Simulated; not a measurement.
# SiO2 (P3_221) in the unnamed code: notebook

Aim: see how the results for SiO2 move with the level of theory and the settings. Levels: HSE06, PBE0. Tasks: single point.

All numbers are computed with the unnamed code; they aren't measurements. Logs are shortened: lines on timing, memory, paths and dates and some standing lists are left out, and cuts for length are marked.

## (1) The crystal as given

The structure is trigonal, space group P3_221 (No. 154). The conventional cell has a = 4.917 Å, b = 4.917 Å, c = 5.432 Å, α = 90.00°, β = 90.00°, γ = 120.00°. Si (site symmetry 2) is surrounded by 4 O at 1.61 to 1.62 Å. Around O (site symmetry 1) lie 2 Si at 1.61 to 1.62 Å.

The cell comes from a database or a generator and needn't be the stable form of this composition.

## (2) Single point, HSE06

input reads:

```
crystal:
  lattice:
    - [4.9165578074, 0.0, 0.0]
    - [-2.4582789037, 4.2578639604, 0.0]
    - [0.0, 0.0, 5.4316252501]
  atoms:
    - { symbol: Si, position: [0.46879823, 0.0, 0.6666666667] }
    - { symbol: Si, position: [0.53120177, 0.53120177, 0.0] }
    - { symbol: Si, position: [0.0, 0.46879823, 0.3333333333] }
    - { symbol: O, position: [0.73143979, 0.14453836, 0.4521804] }
    - { symbol: O, position: [0.85546164, 0.58690143, 0.1188470667] }
    - { symbol: O, position: [0.41309857, 0.26856021, 0.7855137333] }
    - { symbol: O, position: [0.26856021, 0.41309857, 0.2144862667] }
    - { symbol: O, position: [0.58690143, 0.85546164, 0.8811529333] }
    - { symbol: O, position: [0.14453836, 0.73143979, 0.5478196] }
hamiltonian:
  xc: hse06
  pseudopotentials: { kind: paw }
kpoints:
  mp_grid: { grid: [4, 4, 4] }
scf:
  occupations: { method: fermi_dirac, width: 0.05 }
output:
  forces: true
  stress: true
  eigenvalues: true
```

Potentials or basis: unnamed-code PAW.

Output:

```text
Warning: output.stress: scf.convergence.dr2_threshold = 1e-7 eV (the SCF's general default) is looser than the 9e-10 eV advised for a printed stress (1e-10 eV for each atom of the cell: 9). What an SCF threshold leaves in a stress goes as its square root, and in the free energy as the threshold itself, and one threshold admits the most on a small cell: of the crystals measured, under no hybrid functional and no lock of the moments, on runs that ended without the residual-converged pass, on stresses that held no estimate of that error, the worst erred by over 100 MPa in a component at 1e-7 eV an atom and by under 5 at 1e-10. Set scf.convergence.dr2_threshold to 9e-10 eV or tighter. The threshold is an SCF's pass mark: one that does not reach it within its budget of iterations ends unconverged, or closes short of it on a stop that the run arms, and scf.convergence.dr2_threshold's page says what that costs each kind of run
Warning: output.stress: scf.exx.energy_threshold = 1e-6 eV is looser than the 9e-8 eV advised for a stress under a hybrid functional (1e-8 eV for each atom of the cell: 9). Every SCF of the exchange loop can meet its threshold on dr2 while the loop round them stops early: no threshold on dr2 bounds what that leaves in the stress. Set scf.exx.energy_threshold to 9e-8 eV or tighter. The threshold is the loop's pass mark: a loop that does not reach it within its budget of cycles ends unconverged, and scf.exx.energy_threshold's page has the law
GPUs: using 1 of 1 available (devices: 1).
Engine: dft, x86_64-unknown-linux-gnu
Pseudopotentials: kind: paw
Pseudopotential: Si, paw, valence charge 4, recommended cutoff 420 eV (normal), Si.paw
Pseudopotential: O, paw, valence charge 6, recommended cutoff 420 eV (normal), O.paw
Functional definition: HSE06
  parameter a = 0.25
  parameter omega = 0.11/bohr
  exchange = pbe_x - a*pbe_x_sr(omega) + a*exact_x_sr(omega)
  correlation = pbe_c
device memory: the entry about to start is reckoned to put 1.2 GiB on a device that reports 78.6 GiB free (of which the cap on the GPU budget leaves the run 18.0 GiB)
GPU FFT provider: cuFFT
GPU libraries: cuBLAS 13.8.2, cuFFT 12.4.0, cuSOLVER 12.3.4
Crystal: 9 atoms, lattice volume = 113.706 Å³
Basis set: ecut = 420 eV, 2209 PW (Γ), exchange–correlation on 72×72×80 points (8 copies of the dense FFT grid, shifted against one another)
Bands: 33, of which v1, the nominal top of the filled ones, is band 24 counted from 1 (23 counted from 0)
Symmetry: 6 space group operations
Space group: P3221 (ITA 154), of the structure as read, at distance tolerance 4.8e-5 Å
k-points: 13 of 64 (time reversal used)
Non-local potential: Si, projectors of the file, l = 0: 2, l = 1: 2, l = 2: 2
Non-local potential: O, projectors of the file, l = 0: 2, l = 1: 2, l = 2: 1
PAW form: soft (Blöchl's): semilocal exchange-correlation on the pseudo side does not see the compensation charge
PAW frozen core: Si, regenerated for the run's functional, and the local potential with it (the file was generated under x = pbe(κ = 0.804, μ = 0.2195149727645171), c = pbe(β = 0.06672455060314922))
PAW frozen core: O, regenerated for the run's functional, and the local potential with it (the file was generated under x = pbe(κ = 0.804, μ = 0.2195149727645171), c = pbe(β = 0.06672455060314922))
PAW one-centre angular grid: Si, 110 points (default); XC on 64 Gauss nodes
PAW one-centre angular grid: O, 110 points (default); XC on 96 Gauss nodes
Initial density: superposition of atomic densities (neutral atoms: chi_scale 0, normalization atom), corrected by the library's trained network
Initial wavefunctions: pseudopotential atomic-orbital guess
GPU buffer pool allocated for 51840 grid points (all kernels)
GPU transforms: local potential and band sums: pruned to the plane-wave sphere, on 36×36×40
Functional: x = pbe(κ = 0.804, μ = 0.2195149727645171), c = pbe(β = 0.06672455060314922), warm-up for x = pbe(κ = 0.804, μ = 0.2195149727645171) + 0.25 (exact − pbe) at short range (hse, ω = 0.20786987370883472 Å⁻¹), c = pbe(β = 0.06672455060314922); HSE06 as pw.x's `hse` composes it (authors' and Libxc's form: `xc: wpbeh`)
SCF iter   1: F=—  HF=-5322.149100 eV  |F-HF|=—  |Δ(HF+E_count)|=         —  Δρ=1.18e-3  dr2=8.20e-4  ethr=1.77e-3  ⟨swp⟩=2.5  Hψ=3246  notcnv=0
preconditioner: auto → none  [insulator: Δε(μ)=5.970 eV  Ē_g=16.966 eV  σ=0.050 eV  W_gap=1.00  n_scr=22 (ndim 8)  ℏωp=24.1 eV  f_vac=0.112  D(μ)=0.00/eV (n_scr^D=0)]
iter 2 solved again at ethr=1.57e-7 eV; its pass at ethr=1.71e-6 eV (dr2=7.55e-5 eV) is discarded
SCF iter   2: F=-5322.150832 eV  HF=-5322.150349 eV  |F-HF|=4.83e-4  |Δ(HF+E_count)|=   1.25e-3  Δρ=5.32e-4  dr2=7.56e-5  ethr=1.57e-7  ⟨swp⟩=2.3  Hψ=1843  notcnv=0  defer=1
SCF 1 stopped early in 2 iterations: F = -5322.150832 eV  dr2 = 7.56e-5
device memory: the entry about to start is reckoned to put 1.7 GiB on a device that reports 78.5 GiB free (of which the cap on the GPU budget leaves the run 18.0 GiB)
GPU FFT provider: cuFFT
GPU libraries: cuBLAS 13.8.2, cuFFT 12.4.0, cuSOLVER 12.3.4
Initial density: handed on by an earlier stage of this run
Initial wavefunctions: those handed on with the density
GPU buffer pool allocated for 51840 grid points (all kernels)
GPU transforms: local potential and band sums: pruned to the plane-wave sphere, on 36×36×40
Functional: x = pbe(κ = 0.804, μ = 0.2195149727645171) + 0.25 (exact − pbe) at short range (hse, ω = 0.20786987370883472 Å⁻¹), c = pbe(β = 0.06672455060314922); HSE06 as pw.x's `hse` composes it (authors' and Libxc's form: `xc: wpbeh`)
Exchange kernel: α = 0.2500, screened, ω = 0.2079 Å⁻¹, Wigner–Seitz truncation, v(0) = 1044.9174 eV·Å³, q-mesh 4×4×4, nearest image of the exchange supercell L = 19.67 Å, pair-density grid 24×24×27, without the augmentation charges, whose exchange is taken in its separable form by FFT convolution over the k-point mesh (sized by the pseudopotential files, 30×30×40 at the most), smooth part of the exact exchange by density-matrix convolution in up to 2.60 GiB of GPU memory as planned if the GPU has room (build and FFT work areas not counted)
Frozen-core exchange: fock
SCF iter   1: F=—  HF=-5323.252985 eV  |F-HF|=—  |Δ(HF+E_count)|=         —  Δρ=6.79e-3  dr2=3.95e-2  ethr=1.57e-6  ⟨swp⟩=10.2  Hψ=2322  notcnv=0
preconditioner: auto → none  [insulator: Δε(μ)=7.811 eV  Ē_g=19.502 eV  σ=0.050 eV  W_gap=1.00  n_scr=22 (ndim 8)  ℏωp=24.1 eV  f_vac=0.112  D(μ)=0.00/eV (n_scr^D=0)]
SCF iter   2: F=—  HF=-5323.240050 eV  |F-HF|=—  |Δ(HF+E_count)|=   1.29e-2  Δρ=3.74e-3  dr2=6.33e-3  ethr=1.57e-6  ⟨swp⟩=4.2  Hψ=1516  notcnv=0
SCF iter   3: F=—  HF=-5323.253256 eV  |F-HF|=—  |Δ(HF+E_count)|=   1.32e-2  Δρ=1.52e-3  dr2=2.53e-3  ethr=1.57e-6  ⟨swp⟩=5.1  Hψ=1337  notcnv=0
SCF iter   4: F=—  HF=-5323.252440 eV  |F-HF|=—  |Δ(HF+E_count)|=   8.16e-4  Δρ=1.27e-4  dr2=2.85e-5  ethr=1.57e-6  ⟨swp⟩=4.0  Hψ=1076  notcnv=0
SCF iter   5: F=—  HF=-5323.252615 eV  |F-HF|=—  |Δ(HF+E_count)|=   1.75e-4  Δρ=1.82e-4  dr2=3.29e-5  ethr=1.75e-8  ⟨swp⟩=5.7  Hψ=1613  notcnv=0
SCF iter   6: F=-5323.252603 eV  HF=-5323.252605 eV  |F-HF|=1.34e-6  |Δ(HF+E_count)|=   9.88e-6  Δρ=3.95e-5  dr2=2.21e-6  ethr=1.75e-8  ⟨swp⟩=4.0  Hψ=1239  notcnv=0
SCF 2 stopped early in 6 iterations: F = -5323.252603 eV  dr2 = 2.21e-6
  Residual-converged pass: ⟨swp⟩=4.0  Hψ=1097  notcnv=0  max |occ|·‖R‖ = 6.5e-6 eV (tolerance 6.7e-6 eV)  dr2=2.22e-6  dr2_onsite=4.77e-8  max |Δocc| = 0.0e0
hybrid outer 1: dexx = +1.623e-2 eV, tail = 2.71e-5 eV
GPU FFT provider: cuFFT
GPU libraries: cuBLAS 13.8.2, cuFFT 12.4.0, cuSOLVER 12.3.4
GPU buffer pool allocated for 51840 grid points (all kernels)
GPU transforms: local potential and band sums: pruned to the plane-wave sphere, on 36×36×40
Exchange kernel: α = 0.2500, screened, ω = 0.2079 Å⁻¹, Wigner–Seitz truncation, v(0) = 1044.9174 eV·Å³, q-mesh 4×4×4, nearest image of the exchange supercell L = 19.67 Å, pair-density grid 24×24×27, without the augmentation charges, whose exchange is taken in its separable form by FFT convolution over the k-point mesh (sized by the pseudopotential files, 30×30×40 at the most), smooth part of the exact exchange by density-matrix convolution in up to 2.60 GiB of GPU memory as planned if the GPU has room (build and FFT work areas not counted)
Frozen-core exchange: fock
SCF iter   1: F=—  HF=-5323.252726 eV  |F-HF|=—  |Δ(HF+E_count)|=         —  Δρ=4.08e-5  dr2=7.96e-7  ethr=2.82e-7  ⟨swp⟩=6.7  Hψ=1060  notcnv=0
preconditioner: auto → none  [insulator: Δε(μ)=7.811 eV  Ē_g=19.482 eV  σ=0.050 eV  W_gap=1.00  n_scr=22 (ndim 8)  ℏωp=24.1 eV  f_vac=0.122  D(μ)=0.00/eV (n_scr^D=0)]
SCF iter   2: F=—  HF=-5323.252726 eV  |F-HF|=—  |Δ(HF+E_count)|=   5.35e-7  Δρ=1.82e-5  dr2=2.52e-7  ethr=1.24e-9  ⟨swp⟩=4.0  Hψ=1286  notcnv=0
SCF iter   3: F=—  HF=-5323.252727 eV  |F-HF|=—  |Δ(HF+E_count)|=   2.71e-7  Δρ=1.10e-5  dr2=9.64e-8  ethr=4.41e-10  ⟨swp⟩=4.3  Hψ=824  notcnv=0  defer=21
SCF iter   4: F=-5323.252727 eV  HF=-5323.252727 eV  |F-HF|=4.19e-9  |Δ(HF+E_count)|=   2.72e-8  Δρ=3.12e-6  dr2=7.55e-9  ethr=1.93e-10  ⟨swp⟩=4.8  Hψ=867  notcnv=0  defer=11
SCF 3 converged in 4 iterations: F = -5323.252727 eV  dr2 = 7.55e-9
  Residual-converged pass: ⟨swp⟩=4.0  Hψ=1262  notcnv=0  max |occ|·‖R‖ = 8.8e-7 eV (tolerance 9.4e-7 eV)  dr2=5.97e-9  dr2_onsite=3.97e-10  max |Δocc| = 0.0e0
hybrid outer 2: dexx = +3.337e-7 eV, tail = 2.14e-8 eV, Δε = 8.39e-4 eV (about 2.79e-5 eV left of the loop's levels), ΔF = 3.68e-3 eV/Å (tail 3.16e-4)
hybrid SCF converged: 2 outer / 10 inner (+2 warm-up), last move |dexx| = 3.34e-7 eV, tail = 2.14e-8 eV
Stability not checked: this state was not tested for a lower state beside it, because the functional holds exact exchange (a hybrid, or Hartree-Fock), whose exchange loop this test does not read (fock_operator; see scf.lower_state_search)
Free energy (F): -5323.252727 eV
Frozen-core exchange: fock
Harris-Foulkes:  -5323.252727 eV  (|F-HF|=4.19e-9)
Internal energy: -5323.252727 eV  (E = F + TS)
E sigma→0 (E₀):  -5323.252727 eV
Fermi energy:    5.105100 eV
--- Per-component energies (eV) ---
  E_band       = -294.049594
  E_kinetic    = 1215.337009
  E_local      = -2955.610045  (includes V_loc(G=0)·N_el)
  E_nonlocal   = 352.417358
  E_hartree    = 1063.978146
  E_xc         = -493.288216
  E_vxc        = -568.222649  (∫ρ·V_xc dr)
  E_exx        = -138.344500  (= α·E_x^exact, valence–valence)
  E_paw        = -2477.323492  (= ΣΔE_a)
  E_vpaw       = -189.249666  (= ΣTr[D̂ρ^β])
  E_aug_tail   = 0.015510  (compensation charges beyond the density's cutoff)
  E_ewald      = -1890.097155
  E_core_change = -0.337308  (= ΣΔE_core)
  E_smearing   = -0.000000  (= −TS)
  E_closure    = -0.000034  (closes the sum)
  Σ components = -5323.252727   (vs F -5323.252727, Δ=0.00e0)
--- Forces (eV/Å), atoms counted from 1 ---
  atom   1  Si     0.04382321    -0.00000000    -0.00000000
  atom   2  Si    -0.02191161    -0.03795202    -0.00000000
  atom   3  Si    -0.02191161     0.03795202     0.00000000
  atom   4  O     -0.02270484     0.05254652     0.02150432
  atom   5  O     -0.03415420    -0.04593622     0.02150432
  atom   6  O      0.05685904    -0.00661030     0.02150432
  atom   7  O     -0.03415420     0.04593622    -0.02150432
  atom   8  O     -0.02270484    -0.05254652    -0.02150432
  atom   9  O      0.05685904     0.00661030    -0.02150432
  max |Σ_I F_I| component: 3.82e-17 eV/Å
--- Stress (GPa, compression-positive) ---
        0.301337       0.000000       0.000000
        0.000000       0.301337       0.000000
        0.000000       0.000000      -0.027581
  P = ⅓ Tr σ = 0.1917 GPa (1.917 kbar)
--- Band table (eV; the first three rows and the last of 13) ---
  k-point 0: bands = ["-19.7883", "-18.2001", "-18.2001", "-17.5175", "-17.4994", "-17.4994", "-7.4351", "-7.4351", "-4.4805", "-4.4004", "-4.2451", "-4.2451", "-1.9396", "-1.9396", "-1.7081", "-1.4304", "-0.3612", "-0.3612", "-0.3376", "0.0898", "0.0898", "0.4320", "0.8384", "0.8384", "8.9386", "12.3996", "12.3996", "12.8813", "12.8813", "14.1865", "14.9479", "15.4939", "15.9304"]
  k-point 1: bands = ["-19.6612", "-18.7765", "-17.7336", "-17.5174", "-17.5111", "-17.4853", "-8.2723", "-6.3415", "-4.7170", "-4.5515", "-4.4822", "-3.8297", "-2.0018", "-1.7154", "-1.6204", "-1.2135", "-0.6578", "-0.4994", "-0.4037", "-0.3932", "0.0458", "0.5902", "0.9144", "1.0546", "9.5521", "12.2145", "12.3088", "12.3592", "13.3620", "14.0025", "14.4596", "15.4176", "15.5187"]
  k-point 2: bands = ["-19.3017", "-19.3017", "-17.5503", "-17.5163", "-17.5163", "-17.4788", "-8.5872", "-5.3386", "-5.3386", "-4.6305", "-4.6305", "-3.5993", "-1.6906", "-1.6906", "-1.6589", "-0.9560", "-0.9560", "-0.7313", "-0.7313", "-0.4297", "-0.0815", "0.9219", "0.9219", "1.0511", "10.9590", "10.9590", "12.0703", "12.8822", "12.8822", "13.7990", "14.8884", "14.8884", "15.0331"]
  k-point 12: bands = ["-19.1941", "-18.7800", "-18.2253", "-17.6067", "-17.5517", "-17.5500", "-7.4108", "-6.3423", "-5.5896", "-4.2248", "-4.1278", "-3.9268", "-2.2295", "-2.0010", "-1.5110", "-1.1649", "-0.8918", "-0.6658", "-0.0564", "0.0566", "0.1669", "0.4074", "0.5814", "0.7565", "12.0263", "12.3816", "12.7827", "13.0695", "13.5261", "13.5944", "13.7549", "14.4777", "14.5788"]
```

Wall time 14 s (1 × NVIDIA H100 80GB HBM3 with 2 threads of AMD EPYC 7R13 (Zen 3), shared host); peak memory 2.2 GiB.

Results:

```yaml
Free_energy: -5323.2527 eV
Pressure: 0.2 GPa
Largest_force: 0.061 eV/Å
Band_gap_on_the_k_mesh: 7.81 eV, indirect (least direct gap 8.10 eV)
```

Forces in eV/Å, atoms in the order of the input:
```
Si   0.044  0.000  0.000
Si  -0.022 -0.038  0.000
Si  -0.022  0.038  0.000
O   -0.023  0.053  0.022
O   -0.034 -0.046  0.022
O    0.057 -0.007  0.022
O   -0.034  0.046 -0.022
O   -0.023 -0.053 -0.022
O    0.057  0.007 -0.022
```

Stress tensor (GPa, compression positive):
```
 0.30  0.00  0.00
 0.00  0.30  0.00
 0.00  0.00 -0.03
```

Caveat: the pressure holds a Pulay correction of +0.4 GPa for the finite cutoff; the PAW data sets come from PBE, with cores solved anew for the run's functional, which leaves a small shift of forces and pressure; the thresholds are loose for stress.

## (3) Single point, PBE0

input, as its differences from that of step 2:

```diff
@@ -16,3 +16,3 @@
 hamiltonian:
-  xc: hse06
+  xc: pbe0
   pseudopotentials: { kind: paw }
@@ -26 +26,5 @@
   eigenvalues: true
+  write_density: true
+  write_potential: true
+  elf: true
+  volumetric_format: npy
```

Potentials or basis: unnamed-code PAW.

Run time: 16 s. Hardware: 1 × NVIDIA H100 80GB HBM3 with 2 threads of AMD EPYC 7R13 (Zen 3), shared host; peak memory 2.2 GiB.

Results (log left out):

```yaml
Free_energy: -5324.3037 eV
Pressure: 0.1 GPa
Largest_force: 0.067 eV/Å
Band_gap_on_the_k_mesh: 8.58 eV, indirect (least direct gap 8.87 eV)
```

Forces in eV/Å, atoms in the order of the input:
```
Si   0.043  0.000  0.000
Si  -0.022 -0.037  0.000
Si  -0.022  0.037  0.000
O   -0.026  0.057  0.024
O   -0.036 -0.051  0.024
O    0.062 -0.006  0.024
O   -0.036  0.051 -0.024
O   -0.026 -0.057 -0.024
O    0.062  0.006 -0.024
```

Stress tensor (GPa, compression positive):
```
 0.19  0.00  0.00
 0.00  0.19  0.00
 0.00  0.00 -0.14
```

Levels at points of the mesh, in eV from the valence-band top:
```
             k point  band 20  band 21  band 22  band 23  band 24  band 25  band 26  band 27  band 28  band 29
  (0.00, 0.00, 0.00)    -1.04    -1.04    -0.70    -0.29    -0.29     8.58    12.05    12.05    12.54    12.54
 (0.00, 0.00, -0.50)    -1.56    -1.21    -0.21    -0.21    -0.08    10.61    10.61    11.72    12.54    12.54
 (0.00, -0.50, 0.00)    -1.14    -1.04    -0.79    -0.26    -0.01    10.98    11.72    12.48    12.48    13.34
(0.00, -0.50, -0.50)    -1.16    -0.90    -0.86    -0.60    -0.17    11.77    12.21    12.38    12.51    12.95
```

Caveat: the pressure holds a Pulay correction of +0.4 GPa for the finite cutoff; the PAW data sets come from PBE, with cores solved anew for the run's functional, which leaves a small shift of forces and pressure; the thresholds are loose for stress. A k mesh can miss the band edges.
